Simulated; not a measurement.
# YbS (Fm-3m): further runs, part 2 of 2

**3. Projected density of states, PBEsol+U, collinear spin, ferromagnetic start**

The input, input.yaml:

```yaml
crystal:
  lattice:
    - [0.0, 2.8385, 2.8385]
    - [2.8385, 0.0, 2.8385]
    - [2.8385, 2.8385, 0.0]
  atoms:
    - { symbol: Yb, position: [0.5, 0.5, 0.5], spin: 1.0 }
    - { symbol: S, position: [0.0, 0.0, 0.0] }
hamiltonian:
  xc: pbesol
  pseudopotentials: { kind: paw }
  hubbard: { sites: [{ species: Yb, l: f, u_eff: 1.0 }] }
magnetization:
  spin_polarized: true
kpoints:
  mp_grid: { grid: [8, 8, 8] }
scf:
  occupations: { method: fermi_dirac, width: 0.05 }
  n_extra_bands: 6
output:
  forces: true
  stress: true
  eigenvalues: true
  dos: { projected: true, de: 0.05, nscf_kmesh: { grid: [12, 12, 12] } }
  write_density: true
  write_potential: true
  elf: true
  volumetric_format: npy
```

Potentials or basis: built-in PAW.

The run is started by

```bash
> dft run input.yaml --threads 2 --pin off --max-ram 5632MiB --backend cpu --events-out ev --progress --plain --runs-dir out
```

The program printed:

```text
Warning: RAYON_NUM_THREADS=2 ignored (pool sized by the plan → 2); use --threads N
Yb: projections on atomic orbitals take those of the free atom [Kr 4d10] 4f14 5s2 5p6 5d0 6s2, of charge +0.00 (hamiltonian.pseudopotentials.projection_atoms); the dataset's partial waves leave at most 1.5e-4 of an orbital's norm unspanned inside its sphere
S: projections on atomic orbitals take those of the free atom [Ne] 3s2 3p4, of charge +0.00 (hamiltonian.pseudopotentials.projection_atoms); the dataset's partial waves leave at most 1.6e-7 of an orbital's norm unspanned inside its sphere
scf.n_extra_bands = 6 over 15 filled bands (N_el = 30.0): the run solves 21 bands
Engine: dft, aarch64-unknown-linux-gnu
Pseudopotentials: kind: paw
Pseudopotential: Yb, paw, valence charge 24, recommended cutoff 420 eV (normal), Yb.paw
Pseudopotential: S, paw, valence charge 6, recommended cutoff 420 eV (normal), S.paw
Functional definition: PBEsol
  exchange = pbesol_x
  correlation = pbesol_c
Crystal: 2 atoms, lattice volume = 45.740 Å³
Basis set: ecut = 420 eV, 893 PW (Γ), exchange–correlation on 54×54×54 points (8 copies of the dense FFT grid, shifted against one another)
Bands: 21, of which v1, the nominal top of the filled ones, is band 15 counted from 1 (14 counted from 0)
Symmetry: 48 space group operations
Space group: Fm-3m (ITA 225), of the structure as read, at distance tolerance 3.6e-5 Å
Magnetic group: BNS 225.116 (UNI 1618), of the structure as read, at distance tolerance 3.6e-5 Å
k-points: 29 of 512
Non-local potential: Yb, projectors of the file, l = 0: 3, l = 1: 2, l = 2: 2, l = 3: 3
Non-local potential: S, projectors of the file, l = 0: 2, l = 1: 2, l = 2: 2
PAW form: soft (Blöchl's): semilocal exchange-correlation on the pseudo side does not see the compensation charge
PAW frozen core: Yb, regenerated for the run's functional, and the local potential with it (the file was generated under x = pbe(κ = 0.804, μ = 0.2195149727645171), c = pbe(β = 0.06672455060314922))
PAW frozen core: S, regenerated for the run's functional, and the local potential with it (the file was generated under x = pbe(κ = 0.804, μ = 0.2195149727645171), c = pbe(β = 0.06672455060314922))
PAW one-centre angular grid: Yb, 590 points (default); XC on 64 Gauss nodes
PAW one-centre angular grid: S, 110 points (default); XC on 64 Gauss nodes
Initial density: superposition of atomic densities (chi_scale 0.1, normalization cell)
Starting moments: Σ|m| = 1 μB on 1 of 2 sites
Initial wavefunctions: pseudopotential atomic-orbital guess
Functional: x = pbesol(κ = 0.804, μ = 0.12345679012345678), c = pbesol(β = 0.046)
iter 1 solved again at ethr=2.59e-3 eV; its pass at ethr=3.10e-3 eV (dr2=7.77e-1 eV) is discarded
SCF iter   1: F=—  HF=-14565.723235 eV  |F-HF|=—  |Δ(HF+E_count)|=         —  Δρ=5.56e-2 (↑4.00e-2 ↓5.56e-2)  dr2=7.63e-1  dr2_m=8.61e-1  M=0.047 μB ∫|m|=0.129 μB  β_m=0.30  ethr=2.59e-3  ⟨swp⟩=1.0  Hψ=7765  notcnv=0
preconditioner: auto → none  [insulator: Δε(μ)=0.124 eV  Ē_g=11.580 eV  σ=0.050 eV  W_gap=0.51  n_scr=14 (ndim 8)  ℏωp=29.1 eV  f_vac=0.000  D(μ)=0.88/eV (n_scr^D=0)  ε∞_Penn≈7.3]
SCF iter   2: F=—  HF=-14565.629372 eV  |F-HF|=—  |Δ(HF+E_count)|=   9.39e-2  Δρ=3.55e-2 (↑3.55e-2 ↓1.88e-2)  dr2=2.68e-1  dr2_m=2.80e-1  M=0.135 μB ∫|m|=0.199 μB  β_m=0.30  ethr=2.54e-3  ⟨swp⟩=2.7  Hψ=2195  notcnv=0
preconditioner: auto → Kerker (q_TF=auto, 2.543 Å⁻¹)  [metal: Δε(μ)=0.073 eV  Ē_g=11.272 eV  σ=0.050 eV  W_gap=0.33  n_scr=14 (ndim 8)  ℏωp=29.1 eV  f_vac=0.000  D(μ)=1.88/eV (n_scr^D=14)]
spin=Collinear: Kerker preconditioning applied to the charge; magnetization (m = ρ↑ − ρ↓) channel mixes plain (no charge-response kernel on spin).
SCF iter   3: F=—  HF=-14565.668253 eV  |F-HF|=—  |Δ(HF+E_count)|=   3.89e-2  Δρ=3.93e-2 (↑1.73e-2 ↓3.93e-2)  dr2=2.85e-1  dr2_m=3.11e-1  M=0.020 μB ∫|m|=0.068 μB  β_m=0.30  ethr=8.94e-4  ⟨swp⟩=2.8  Hψ=2519  notcnv=0  defer=64
SCF iter   4: F=—  HF=-14565.636848 eV  |F-HF|=—  |Δ(HF+E_count)|=   3.14e-2  Δρ=2.09e-2 (↑1.54e-2 ↓2.09e-2)  dr2=3.40e-2  dr2_m=1.32e-1  M=0.036 μB ∫|m|=0.085 μB  β_m=0.30  ethr=8.94e-4  ⟨swp⟩=2.6  Hψ=2341  notcnv=0  defer=69
[... 16 lines left out ...]
SCF iter  17: F=-14565.657780 eV  HF=-14565.657780 eV  |F-HF|=9.09e-12  |Δ(HF+E_count)|=  3.13e-10  Δρ=1.47e-7 (↑3.98e-8 ↓1.47e-7)  dr2=1.47e-11  dr2_m=1.90e-12  M=0.000 μB ∫|m|=0.000 μB  ethr=1.00e-12  ⟨swp⟩=4.7  Hψ=6188  notcnv=0
SCF 1 converged in 17 iterations: F = -14565.657780 eV  dr2 = 1.47e-11
WARN: the starting moments were not kept: the SCF closed with an absolute magnetisation of 1.5e-6 μB, where they sum to 1 μB in size (1 site). That is at most 0.1 of that sum. Measured as dr2_m measures the in/out step, that magnetisation stands 1.9e-12 eV from none, at or under the dr2_threshold of 1.0e-7 eV: it is no larger than a step whose dr2_m would equal this threshold. The system may hold no moment; this SCF shows only that its start led to no more than that. To try another start: raise the starting moments (crystal.atoms[].spin, magnetization.per_species, magnetization.initial_magnetization, or on a non-collinear deck that types none of these the spinor_matrix: blocks that start its atoms; where the total moment is fixed, keep their sum and leave initial_magnetization as it is; typed ones take the place of any that the run laid by itself, positive ones on a crystal's lanthanoids without a Hubbard term where scf.initial_density.shell_occupations: [] is typed) or, if the notice of its spin-set hold's release reads "site moments contracting" or "site moments show no strong build", lengthen the hold (scf.mixing.spin_hold: { on: { confirm: 4 } }). Each may lead to a state that holds a moment. A second SCF, from the converged charge density, with the starting moments and any scf.initial_density.shell_occupations laid on it anew, would have followed, and was not run: the deck does not ask for one (magnetization.retry_lost_moments is false, the default). To let it run, set magnetization.retry_lost_moments: true and run the deck again, where that key's refused combinations let it; where memory then withholds it, that run's warning says so.
NSCF: frozen V_eff on 72 k-points
SCF converged after 17 iterations
Magnetization: 0.0000 μB (15.0000 up, 15.0000 down)
Absolute magnetization: 0.0000 μB (∫|ρ↑−ρ↓|, with the PAW one-centre terms)
Spin contamination: 0.0000 ħ² per cell (⟨S²⟩ above its minimum at these occupations)
Per-site moments (μB) at R_I (Å): [(7.819511422341084e-7, 1.1708812499999999), (1.9378371188798008e-7, 1.1708812499999999)]
Free energy (F): -14565.657780 eV
Harris-Foulkes:  -14565.657780 eV  (|F-HF|=9.09e-12)
Internal energy: -14565.648346 eV  (E = F + TS)
E sigma→0 (E₀):  -14565.653063 eV
Entropy (-TS):   -0.009434 eV (-4.717 meV/atom)
Fermi energy:    11.744407 eV
--- Per-component energies (eV) ---
  E_band       = 52.540291
  E_kinetic    = 463.133221
  E_local      = -6348.843962  (includes V_loc(G=0)·N_el)
  E_nonlocal   = 585.062153
  E_hartree    = 2772.161523
  E_xc         = -259.463572
  E_vxc        = -291.873530  (∫ρ·V_xc dr)
  E_hubbard    = 0.084070  (on-site DFT+U / exact-exchange correction)
  E_vhub       = -6.746656  (the Hubbard potential's part of the band-sum identity)
  E_paw        = -7822.331508  (= ΣΔE_a)
  E_vpaw       = 107.486363  (= ΣTr[D̂ρ^β])
  E_aug_tail   = 0.000004  (compensation charges beyond the density's cutoff)
  E_ewald      = -3956.641420
  E_core_change = 1.191143  (= ΣΔE_core)
  E_smearing   = -0.009434  (= −TS)
  E_closure    = 0.000000  (closes the sum)
  Σ components = -14565.657780   (vs F -14565.657780, Δ=0.00e0)
--- Forces (eV/Å), atoms counted from 1 ---
  atom   1  Yb     0.00000000    -0.00000000     0.00000000
  atom   2  S     -0.00000000     0.00000000     0.00000000
  max |Σ_I F_I| component: 1.54e-28 eV/Å
--- Stress (GPa, compression-positive) ---
       -5.484990       0.000000      -0.000000
        0.000000      -5.484990      -0.000000
        0.000000       0.000000      -5.484990
  P = ⅓ Tr σ = -5.4850 GPa (-54.850 kbar)
--- Band table (eV; the first three rows and the last of 58) ---
  k-point 0 ↑: bands = ["-39.4155", "-11.7915", "-11.7915", "-11.7915", "-2.1825", "9.0750", "9.0750", "9.0750", "11.3045", "11.4230", "11.4230", "11.4230", "11.7069", "11.7069", "11.7069", "12.8257", "13.5354", "13.5354", "13.5354", "14.5044", "14.5044"]
  k-point 1 ↑: bands = ["-39.4146", "-11.8273", "-11.7944", "-11.7944", "-2.0438", "8.3844", "8.8675", "8.8675", "11.3029", "11.4030", "11.4030", "11.4235", "11.5534", "11.5965", "11.5965", "13.3280", "13.8550", "13.8550", "14.0121", "15.0721", "15.0721"]
  k-point 2 ↑: bands = ["-39.4125", "-11.9116", "-11.8015", "-11.8015", "-1.6911", "7.1578", "8.4335", "8.4335", "11.2949", "11.3641", "11.3641", "11.4246", "11.4468", "11.4643", "11.4643", "13.6346", "14.6714", "14.6714", "15.5638", "16.4457", "16.4457"]
  k-point 28 ↓: bands = ["-39.4075", "-11.9166", "-11.9166", "-11.8753", "-1.3150", "7.4480", "7.6052", "7.6052", "11.3258", "11.3258", "11.3683", "11.3683", "11.3946", "11.4097", "11.4419", "14.3908", "14.3908", "15.3005", "17.1217", "17.9677", "20.0135"]
Occupation matrices written to <dir>
```

dos.tsv:

```text
# E-E_F[eV]	g_bin_mean(E)[states/eV]	N(E)	g_bin_mean_up(E)	g_bin_mean_dn(E)	N_up(E)	N_dn(E)
# format = dft-dos/2
# fermi_ev = 11.757696
# fermi_mp_grid = 12 12 12
# fermi_mp_shift = 0 0 0
# nscf_kmesh_grid = 12 12 12
# nscf_kmesh_shift = 0 0 0
# tetrahedron_fermi_ev = 11.667419
# g_bin_mean(E): the states in a bin one row spacing wide, centred on E, divided by that spacing. States that the method places at a single energy (under output.dos.method: tetrahedron, those of a tetrahedron whose four corners have one energy) are counted whole in the row whose bin holds that energy (on the edge of two bins, in the lower row). The sum of g_bin_mean over a run of rows, times the row spacing, is the number of states from half a spacing under the first of them to half a spacing over the last (a plain sum, not the trapezoid rule).
-51.673149	0.000000e0	0.000000e0	0.000000e0	0.000000e0	0.000000e0	0.000000e0
-51.623149	0.000000e0	0.000000e0	0.000000e0	0.000000e0	0.000000e0	0.000000e0
-51.573149	0.000000e0	0.000000e0	0.000000e0	0.000000e0	0.000000e0	0.000000e0
-51.523149	0.000000e0	0.000000e0	0.000000e0	0.000000e0	0.000000e0	0.000000e0
-51.473149	0.000000e0	0.000000e0	0.000000e0	0.000000e0	0.000000e0	0.000000e0
-51.423149	0.000000e0	0.000000e0	0.000000e0	0.000000e0	0.000000e0	0.000000e0
[... 1202 lines left out ...]
8.726851	0.000000e0	4.200000e1	0.000000e0	0.000000e0	2.100000e1	2.100000e1
8.776851	0.000000e0	4.200000e1	0.000000e0	0.000000e0	2.100000e1	2.100000e1
```

Run time: 7 s. Hardware: 2 threads of Arm Neoverse V2, shared host; peak memory 0.36 GiB.

What came out:

| Item | Value |
| --- | --- |
| Free energy | -14565.6578 eV |
| Pressure | -5.5 GPa |
| Band gap on the k mesh | none (metal or under the smearing width) |
| Net moment | 0.00 μB per cell |
| Absolute moment | 0.00 μB per cell |
| Density of states at the Fermi level | 0.14 states/eV per cell |

States per cell in windows of 1 eV (zero at the Fermi level; states under -8 eV left out):
| from (eV) | up | down | Yb 4f up | Yb 4f down | Yb 5d down | Yb 5d up | S 3p up | S 3p down |
| --- | --- | --- | --- | --- | --- | --- | --- | --- |
| -8.0 | 0.00 | 0.00 | 0.00 | 0.00 | 0.00 | 0.00 | 0.00 | 0.00 |
| -7.0 | 0.00 | 0.00 | 0.00 | 0.00 | 0.00 | 0.00 | 0.00 | 0.00 |
| -6.0 | 0.43 | 0.43 | 0.00 | 0.00 | 0.11 | 0.11 | 0.26 | 0.26 |
| -5.0 | 0.70 | 0.70 | 0.01 | 0.01 | 0.11 | 0.11 | 0.51 | 0.51 |
| -4.0 | 1.79 | 1.79 | 0.05 | 0.05 | 0.31 | 0.31 | 1.40 | 1.40 |
| -3.0 | 0.08 | 0.08 | 0.01 | 0.01 | 0.01 | 0.01 | 0.07 | 0.07 |
| -2.0 | 0.00 | 0.00 | 0.00 | 0.00 | 0.00 | 0.00 | 0.00 | 0.00 |
| -1.0 | 7.00 | 7.00 | 6.86 | 6.86 | 0.09 | 0.09 | 0.04 | 0.04 |
| 0.0 | 0.16 | 0.16 | 0.03 | 0.03 | 0.11 | 0.11 | 0.01 | 0.01 |
| 1.0 | 0.41 | 0.41 | 0.02 | 0.02 | 0.30 | 0.30 | 0.04 | 0.04 |
| 2.0 | 0.68 | 0.68 | 0.01 | 0.01 | 0.45 | 0.45 | 0.05 | 0.05 |
| 3.0 | 1.05 | 1.05 | 0.00 | 0.00 | 0.61 | 0.61 | 0.08 | 0.08 |
| 4.0 | 1.34 | 1.34 | 0.00 | 0.00 | 0.84 | 0.84 | 0.14 | 0.14 |
| 5.0 | 1.32 | 1.32 | 0.00 | 0.00 | 0.88 | 0.88 | 0.11 | 0.11 |
| 6.0 | 0.82 | 0.82 | 0.00 | 0.00 | 0.34 | 0.34 | 0.06 | 0.06 |
| 7.0 | 0.22 | 0.22 | 0.00 | 0.00 | 0.05 | 0.05 | 0.02 | 0.02 |

Eigenvalues of the final occupation matrices:
```
  site  spin  trace                         eigenvalues
site 1     1   6.91  0.98 0.98 0.98 0.99 0.99 0.99 0.99
site 1     2   6.91  0.98 0.98 0.98 0.99 0.99 0.99 0.99
```

Caveat: the magnetic or orbital state may not be the lowest; spin-orbit coupling is left out, which moves the levels of the heavy elements; the PAW data sets come from PBE, with cores solved anew for the run's functional, which leaves a small shift of forces and pressure; the starting moments weren't kept. The state reached can hang on the start; a lower one may exist.
